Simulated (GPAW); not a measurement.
# ZrO2 (Fm-3m) in GPAW: notebook

One crystal, ZrO2, is run at these levels: LDA, PBEsol; tasks: band structure.

Everything below comes from runs of GPAW 26.7.0. Logs are shortened: lines on timing, memory, paths and dates and some standing lists are left out, and cuts for length are marked. The log counts tension as positive stress, the text compression.

**1. Starting point**

It takes space group Fm-3m (No. 225, cubic). Conventional cell: a = 5.090 Å, b = 5.090 Å, c = 5.090 Å, α = 90.00°, β = 90.00°, γ = 90.00°. Zr (site symmetry m-3m) is surrounded by 8 O at 2.20 Å. O (site symmetry -43m) has 4 Zr at 2.20 Å as nearest neighbours.

Measurements of this composition are mostly on another form, of space group No. 14.

**2. Band structure, LDA**

Input file run.py:

```python
from ase.dft.bandgap import bandgap
from ase.io import read, write
from ase.units import GPa
from gpaw import GPAW, PW

atoms = read('POSCAR')

calc = GPAW(mode=PW(800),
            xc='LDA',
            kpts={'size': (9, 9, 9), 'gamma': True},
            occupations={'name': 'fermi-dirac', 'width': 0.05},
            nbands=24,
            convergence={'density': 1e-05, 'energy': 1e-05},
            maxiter=150,
            txt='gpaw.txt')
atoms.calc = calc
energy = atoms.get_potential_energy()
forces = atoms.get_forces()
stress = atoms.get_stress()
calc.write('gs.gpw')
write('result.traj', atoms)
print(f'Energy: {energy:.6f} eV')
print('Forces (eV/A):')
print(forces.round(4))
print('Stress (GPa):', (stress / GPa).round(3))
print('Fermi level:', round(calc.get_fermi_level(), 4), 'eV')
print(f'Gap: {bandgap(calc)[0]:.4f} eV, direct: {bandgap(calc, direct=True)[0]:.4f} eV')

path = atoms.cell.bandpath('GXWKGLUWLK,UX', npoints=100, eps=1e-4)
bs_calc = calc.fixed_density(kpts=path, symmetry='off', nbands=35,
                             convergence={'bands': 'CBM+6.0', 'eigenstates': 1e-6}, txt='bands.txt')
bs = bs_calc.band_structure()
bs.write('bs.json')
print(f'Gap on the path: {bandgap(bs_calc)[0]:.4f} eV')
```

Input file POSCAR:

```
ZrO2
1.0
    0.0000000000      2.5450727058      2.5450727058
    2.5450727058      0.0000000000      2.5450727058
    2.5450727058      2.5450727058      0.0000000000
Zr O
1 2
Direct
    0.0000000000      0.0000000000      0.0000000000
    0.7500000000      0.7500000000      0.7500000000
    0.2500000000      0.2500000000      0.2500000000
```

Potentials or basis: the program's PAW data sets (release 1.2.1) made for this functional, pw.

Launch:

```console
$ OMP_NUM_THREADS=1 python run.py
```

gpaw.txt:

```text
__  _  _
 | _ |_)|_||  |
 |__||  | ||/\| - 26.7.0

Input parameters:
  mode=PW(ecut=800.0),
  convergence={'density': 1e-05, 'energy': 1e-05},
  kpts=MonkhorstPack(size=(9, 9, 9), gamma=True),
  maxiter=150,
  nbands=24,
  occupations=Occupations(name='fermi-dirac', width=0.05),
  xc=XC(name='LDA')

Diagonalizing LCAO Hamiltonian
Converting LCAO to pw mode

                   O

           O

       Zr

Atoms  # Å, Bohr magnetons
|   | symbol |        x |        y |        z |    initial magnetic moments |
|---|--------|----------|----------|----------|-----------------------------|
| 0 |     Zr | 0.000000 | 0.000000 | 0.000000 | ( 0.0000,  0.0000,  0.0000) |
| 1 |      O | 3.817609 | 3.817609 | 3.817609 | ( 0.0000,  0.0000,  0.0000) |
| 2 |      O | 1.272536 | 1.272536 | 1.272536 | ( 0.0000,  0.0000,  0.0000) |

Unit cell  # Å
| periodic |        x |        y |        z |  lengths |    angles |
|----------|----------|----------|----------|----------|-----------|
|      yes | 0.000000 | 2.545073 | 2.545073 | 3.599276 | 60.000000 |
|      yes | 2.545073 | 0.000000 | 2.545073 | 3.599276 | 60.000000 |
|      yes | 2.545073 | 2.545073 | 0.000000 | 3.599276 | 60.000000 |

Number of symmetries: 48
Symmetry operations  # r_c * U_cc + t_c -> r_c
|    | kind |            matrix            |
|----|------|------------------------------|
|  0 |  σ   |  1, 0, 0,  1, 0,-1,  1,-1, 0 |
|  1 |  C2  |  1, 0, 0,  1,-1, 0,  1, 0,-1 |
|  2 |  E   |  1, 0, 0,  0, 1, 0,  0, 0, 1 |
|  3 |  σ   |  1, 0, 0,  0, 0, 1,  0, 1, 0 |
|  4 |  C4  |  1, 0,-1,  1, 0, 0,  1,-1, 0 |
|  5 |  S6  |  1, 0,-1,  1,-1, 0,  1, 0, 0 |
|  6 |  σ   |  1, 0,-1,  0, 1,-1,  0, 0,-1 |
|  7 |  C3  |  1, 0,-1,  0, 0,-1,  0, 1,-1 |
|  8 |  S6  |  1,-1, 0,  1, 0, 0,  1, 0,-1 |
|  9 |  C4  |  1,-1, 0,  1, 0,-1,  1, 0, 0 |
| 10 |  C3  |  1,-1, 0,  0,-1, 1,  0,-1, 0 |
| 11 |  σ   |  1,-1, 0,  0,-1, 0,  0,-1, 1 |
| 12 |  σ   |  0, 1, 0,  1, 0, 0,  0, 0, 1 |
| 13 |  C4  |  0, 1, 0,  0, 1,-1, -1, 1, 0 |
| 14 |  C3  |  0, 1, 0,  0, 0, 1,  1, 0, 0 |
| 15 |  S6  |  0, 1, 0, -1, 1, 0,  0, 1,-1 |
| 16 |  C2  |  0, 1,-1,  1, 0,-1,  0, 0,-1 |
| 17 |  σ   |  0, 1,-1,  0, 1, 0, -1, 1, 0 |
| 18 |  S4  |  0, 1,-1,  0, 0,-1,  1, 0,-1 |
| 19 |  C4  |  0, 1,-1, -1, 1, 0,  0, 1, 0 |
| 20 |  C3  |  0, 0, 1,  1, 0, 0,  0, 1, 0 |
| 21 |  σ   |  0, 0, 1,  0, 1, 0,  1, 0, 0 |
| 22 |  S6  |  0, 0, 1,  0,-1, 1, -1, 0, 1 |
| 23 |  C4  |  0, 0, 1, -1, 0, 1,  0,-1, 1 |
| 24 |  S4  |  0, 0,-1,  1, 0,-1,  0, 1,-1 |
| 25 |  C3  |  0, 0,-1,  0, 1,-1,  1, 0,-1 |
| 26 |  C2  |  0, 0,-1,  0,-1, 0, -1, 0, 0 |
| 27 |  S6  |  0, 0,-1, -1, 0, 0,  0,-1, 0 |
| 28 |  S4  |  0,-1, 1,  1,-1, 0,  0,-1, 0 |
| 29 |  C4  |  0,-1, 1,  0, 0, 1, -1, 0, 1 |
| 30 |  C2  |  0,-1, 1,  0,-1, 0,  1,-1, 0 |
| 31 |  σ   |  0,-1, 1, -1, 0, 1,  0, 0, 1 |
| 32 |  C3  |  0,-1, 0,  1,-1, 0,  0,-1, 1 |
| 33 |  S6  |  0,-1, 0,  0, 0,-1, -1, 0, 0 |
| 34 |  S4  |  0,-1, 0,  0,-1, 1,  1,-1, 0 |
| 35 |  C2  |  0,-1, 0, -1, 0, 0,  0, 0,-1 |
| 36 |  C2  | -1, 1, 0,  0, 1, 0,  0, 1,-1 |
| 37 |  S6  | -1, 1, 0,  0, 1,-1,  0, 1, 0 |
| 38 |  S4  | -1, 1, 0, -1, 0, 1, -1, 0, 0 |
| 39 |  C3  | -1, 1, 0, -1, 0, 0, -1, 0, 1 |
| 40 |  S6  | -1, 0, 1,  0, 0, 1,  0,-1, 1 |
| 41 |  C2  | -1, 0, 1,  0,-1, 1,  0, 0, 1 |
| 42 |  C3  | -1, 0, 1, -1, 1, 0, -1, 0, 0 |
| 43 |  S4  | -1, 0, 1, -1, 0, 0, -1, 1, 0 |
| 44 |  C2  | -1, 0, 0,  0, 0,-1,  0,-1, 0 |
| 45 |  i   | -1, 0, 0,  0,-1, 0,  0, 0,-1 |
| 46 |  σ   | -1, 0, 0, -1, 1, 0, -1, 0, 1 |
| 47 |  C2  | -1, 0, 0, -1, 0, 1, -1, 1, 0 |

BZ-sampling:
  Number of BZ points: 729
  Number of IBZ points: 35

  Monkhorst-Pack size: [9, 9, 9]
  Monkhorst-Pack shift: [0, 0, 0]

K-points  # in reciprocal-cell coordinates
|     |                                coordinates |     weight |
|-----|--------------------------------------------|------------|
|   0 | (  0.00000000,   0.00000000,   0.00000000) | 0.00137174 |
|   1 | (  0.11111111,   0.11111111,   0.00000000) | 0.00823045 |
|   2 | (  0.11111111,   0.11111111,   0.11111111) | 0.01097394 |
|   3 | (  0.22222222,   0.11111111,   0.11111111) | 0.01646091 |
|   4 | (  0.22222222,   0.22222222,   0.00000000) | 0.00823045 |
|   5 | (  0.22222222,   0.22222222,   0.11111111) | 0.03292181 |
|   6 | (  0.22222222,   0.22222222,   0.22222222) | 0.01097394 |
|   7 | (  0.33333333,   0.22222222,   0.11111111) | 0.03292181 |
|   8 | (  0.33333333,   0.22222222,   0.22222222) | 0.03292181 |
|   9 | (  0.33333333,   0.33333333,  -0.33333333) | 0.01646091 |
| ... |                                            |            |
|  34 | (  0.44444444,   0.44444444,   0.44444444) | 0.01097394 |

Plane wave coefficients: 1719
Cutoff: 800.0 eV

Spin-components: 1 (collinear spins)
Bands:           24
Projectors:      16
Spin-degeneracy: 2
Datatype:        complex128

Parallelization:
  kpt:    1
  domain: 1
  band:   1

Density:
  Valence electrons: 24.0
  Components: 1
  Grid points: [24 24 24]
  Charge: 0.0  # |e|

Potential:
  Grid points: [24 24 24]

species:
  Zr:
    name:    Zirconium
    Z:       40.0
    valence: 12
    core:    28
    charge:  0.0  # [|e|]
    compensation charges:
      type: gauss
      rc: 0.40  # [Å]
      lmax: 2
    cutoffs:
      filter: 2.39  # [Å]
      core: 1.59  # [Å]
    projectors
    | kind |    occ | energy [eV] | rcut [Å] |
    |------|--------|-------------|----------|
    |   4s |  2.000 |     -54.491 |    1.323 |
    |   5s |  2.000 |      -4.587 |    1.323 |
    |   4p |  6.000 |     -32.510 |    1.334 |
    |   5p |  0.000 |      -1.548 |    1.334 |
    |   4d |  2.000 |      -3.736 |    1.244 |
    |    d |        |      23.475 |    1.244 |

    Using partial waves for Zr as LCAO basis

  O:
    name:    Oxygen
    Z:       8.0
    valence: 6
    core:    2
    charge:  0.0  # [|e|]
    compensation charges:
      type: gauss
      rc: 0.21  # [Å]
      lmax: 2
    cutoffs:
      filter: 1.17  # [Å]
      core: 0.83  # [Å]
    projectors
    | kind |    occ | energy [eV] | rcut [Å] |
    |------|--------|-------------|----------|
    |   2s |  2.000 |     -23.752 |    0.688 |
    |   2p |  4.000 |      -9.195 |    0.598 |
    |    s |        |       3.459 |    0.688 |
    |    p |        |      18.016 |    0.598 |
    |    d |        |       0.000 |    0.619 |

    Using partial waves for O as LCAO basis

Reference energy: -101842.378832  # eV

eigensolver:
  PPCG
  Converge bands: occupied
  niter=2

density mixing:
  MSR1-Mixer
  Pratt-step length: 0.05
  Maximum mixing coefficient: 0.75
  Old densities: 10
  SVD Regularization: 0.005
  Good broyden scale: 1.0
  Trust region scale: 1.0
  Backstep threshold: 4.0
  History deletion threshold: 6.0
  Fourier metric: weight=20.0, sigma=0.015

occupation numbers:
  Fermi-Dirac:
    width: 0.0500  # eV

poisson solver:
  ecut: 6400.0  # eV

xc functional:
  name: None

convergence criteria:
- Maximum integral of absolute [dens]ity change: 1e-05 electrons / valence electron
- Maximum [total energy] change in last 3 cyles: 1e-05 eV / valence electron
- Maximum integral of absolute [eigenst]ate change: 4e-08 eV^2 / valence electron
maximum number of iterations: 150

SCF iterations
|iter     | |      energy | eigst |  dens |
|---------|-|-------------|-------|-------|
|iter:   1| |  -34.927847 | +0.10 |       |
|iter:   2| |  -33.785058 | -1.69 | -0.81 |
|iter:   3| |  -30.913459 | -0.85 | -0.87 |
|iter:   4| |  -30.874889 | -2.65 | -1.46 |
|iter:   5| |  -30.863930 | -3.26 | -1.72 |
|iter:   6| |  -30.863203 | -4.43 | -2.72 |
|iter:   7| |  -30.863205 | -6.10 | -3.38 |
|iter:   8| |  -30.863205c| -7.22 | -3.78 |
|iter:   9| |  -30.863205c| -8.50c| -4.72 |
|iter:  10| |  -30.863205c| -9.87c| -5.64c|

Converged in 10 steps
Energy contributions relative to reference atoms: (reference = -101842.378832)

Energy contributions:
  Kinetic:          19.033753
  Coulomb:         -23.777932
  Zero:              0.583854
  External:          0.000000
  Xc:              -26.702881
  Entropy:          -0.000000
  Spinorbit:         0.000000
  ----------------------------
  Free energy:     -30.863205
  Extrapolated:    -30.863205

dipole moment: (-18.655838, -18.655838, -18.655838)  # |e|*Ang

Fermi level: 8.748
Eigenvalues  # (at kpt = [0.000, 0.000, 0.000])
| band index |      eig [eV] | occ [0-2] |
|------------|---------------|-----------|
|          0 |       -40.104 |     2.000 |
|        ... |               |           |
|          4 |       -10.141 |     2.000 |
|          5 |        -7.465 |     2.000 |
|          6 |         2.517 |     2.000 |
|          7 |         2.517 |     2.000 |
|          8 |         2.517 |     2.000 |
|          9 |         7.244 |     2.000 |
[... 8 lines left out ...]
|         18 |        21.852 |     0.000 |
|         19 |        21.852 |     0.000 |
|        ... |               |           |
|         23 |        31.453 |     0.000 |

Gap: 3.297 eV
Transition (v -> c):
  (s=0, k=29, n=11, [0.44, 0.44, -0.11]) -> (s=0, k=0, n=12, [0.00, 0.00, 0.00])
Direct/indirect transitions are different
Direct gap: 3.787 eV
Transition at: (s=0, k=0, n=11, [0.00, 0.00, 0.00])

Forces  # eV/Ang
|        x |        y |       z |
|----------|----------|---------|
| -0.00000 |  0.00000 | 0.00000 |  # Zr   0
| -0.00000 | -0.00000 | 0.00000 |  # O    1
|  0.00000 | -0.00000 | 0.00000 |  # O    2

Stress tensor  # eV/Ang^3
|         x |         y |        z |
|-----------|-----------|----------|
|  0.075395 | -0.000000 | 0.000000 |
| -0.000000 |  0.075395 | 0.000000 |
|  0.000000 |  0.000000 | 0.075395 |

# Writing to gs.gpw (mode='')
```

Wall time 64 s (1 thread of Arm Neoverse V2, shared host); peak memory 0.34 GiB.

What came out:

- Free energy: -30.8632 eV
- Pressure: -12.1 GPa
- Band gap on the k mesh: 3.30 eV, indirect (least direct gap 3.79 eV)
- Band gap along the path: 3.25 eV, indirect (least direct gap 3.66 eV)

Levels at the corners of the path, in eV from the valence-band top:
```tsv
point	band 9	band 10	band 11	band 12	band 13	band 14	band 15	band 16
Γ	-5.27	-0.54	-0.54	-0.54	3.25	3.25	6.38	9.39
X	-3.18	-1.52	-1.52	0.00	3.66	4.66	5.86	7.28
W	-2.40	-2.40	-1.38	-0.20	4.35	4.50	6.30	6.30
K	-3.11	-2.23	-1.22	-0.34	3.92	4.67	6.18	6.71
Γ	-5.27	-0.54	-0.54	-0.54	3.25	3.25	6.38	9.39
L	-2.57	-2.51	-1.66	-1.66	3.91	3.91	6.12	8.47
U	-3.11	-2.23	-1.22	-0.34	3.92	4.67	6.18	6.71
W	-2.40	-2.40	-1.38	-0.20	4.35	4.50	6.30	6.30
L	-2.57	-2.51	-1.66	-1.66	3.91	3.91	6.12	8.47
K	-3.11	-2.23	-1.22	-0.34	3.92	4.67	6.18	6.71
U	-3.11	-2.23	-1.22	-0.34	3.92	4.67	6.18	6.71
X	-3.18	-1.52	-1.52	0.00	3.66	4.66	5.86	7.28
```

**3. Band structure, PBEsol**

run.py: that of step 2 with these lines changed.

```diff
@@ -2,9 +2,12 @@
 from ase.io import read, write
-from ase.units import GPa
-from gpaw import GPAW, PW
+from ase.units import Bohr, GPa
+from gpaw import GPAW, PW, setup_paths
+from gpaw.elf import elf_from_dft_calculation
 
-atoms = read('POSCAR')
+setup_paths.insert(0, '.')
+
+atoms = read('ZrO2.xyz')
 
 calc = GPAW(mode=PW(800),
-            xc='LDA',
+            xc='PBEsol',
             kpts={'size': (9, 9, 9), 'gamma': True},
@@ -28,3 +31,8 @@
 
-path = atoms.cell.bandpath('GXWKGLUWLK,UX', npoints=100, eps=1e-4)
+# fields on the real-space grid
+write('density.cube', atoms, data=calc.get_pseudo_density() * Bohr**3)
+write('potential.cube', atoms, data=calc.get_electrostatic_potential())
+write('elf.cube', atoms, data=elf_from_dft_calculation(calc).data)
+
+path = atoms.cell.bandpath('GXWKGLUWLK,UX', npoints=80, eps=1e-4)
 bs_calc = calc.fixed_density(kpts=path, symmetry='off', nbands=35,
```

Input file ZrO2.xyz:

```xyz
3
Lattice="0.0000000000 2.5450727058 2.5450727058 2.5450727058 0.0000000000 2.5450727058 2.5450727058 2.5450727058 0.0000000000" Properties=species:S:1:pos:R:3 pbc="T T T"
Zr     0.0000000000      0.0000000000      0.0000000000
O      3.8176090587      3.8176090587      3.8176090587
O      1.2725363529      1.2725363529      1.2725363529
```

Potentials or basis: PAW data sets generated in the run's folder for this functional, pw.

Launch:

```console
$ gpaw-setup -f PBEsol O Zr
$ OMP_NUM_THREADS=1 python run.py
```

It took 59 s on 1 thread of Arm Neoverse V2, shared host; peak memory 0.32 GiB.

It converged, with:

```yaml
Free_energy: -29.3236 eV
Pressure: -5.6 GPa
Band_gap_on_the_k_mesh: 3.33 eV, indirect (least direct gap 3.82 eV)
Band_gap_along_the_path: 3.28 eV, indirect (least direct gap 3.70 eV)
```

Levels at the corners of the path, in eV from the valence-band top:
```
point  band 8  band 9  band 10  band 11  band 12  band 13  band 14  band 15  band 16  band 17
    Γ   -5.27   -5.27    -0.54    -0.54    -0.54     3.28     3.28     6.38     9.38     9.38
    X   -3.19   -3.19    -1.52    -1.52     0.00     3.70     4.69     5.81     7.27     7.27
    W   -4.72   -2.41    -2.41    -1.39    -0.20     4.38     4.53     6.27     6.27     7.41
    K   -3.66   -3.12    -2.23    -1.22    -0.34     3.95     4.70     6.14     6.69     7.54
    Γ   -5.27   -5.27    -0.54    -0.54    -0.54     3.28     3.28     6.38     9.38     9.38
    L   -4.26   -2.58    -2.51    -1.66    -1.66     3.93     3.93     6.08     8.46     8.46
    U   -3.66   -3.12    -2.23    -1.22    -0.34     3.95     4.70     6.14     6.69     7.54
    W   -4.72   -2.41    -2.41    -1.39    -0.20     4.38     4.53     6.27     6.27     7.41
    L   -4.26   -2.58    -2.51    -1.66    -1.66     3.93     3.93     6.08     8.46     8.46
    K   -3.66   -3.12    -2.23    -1.22    -0.34     3.95     4.70     6.14     6.69     7.54
    U   -3.66   -3.12    -2.23    -1.22    -0.34     3.95     4.70     6.14     6.69     7.54
    X   -3.19   -3.19    -1.52    -1.52     0.00     3.70     4.69     5.81     7.27     7.27
```

PBEsol gaps usually lie below the measured ones, often by a third to a half.

(Part 1 of 2 ends here.)
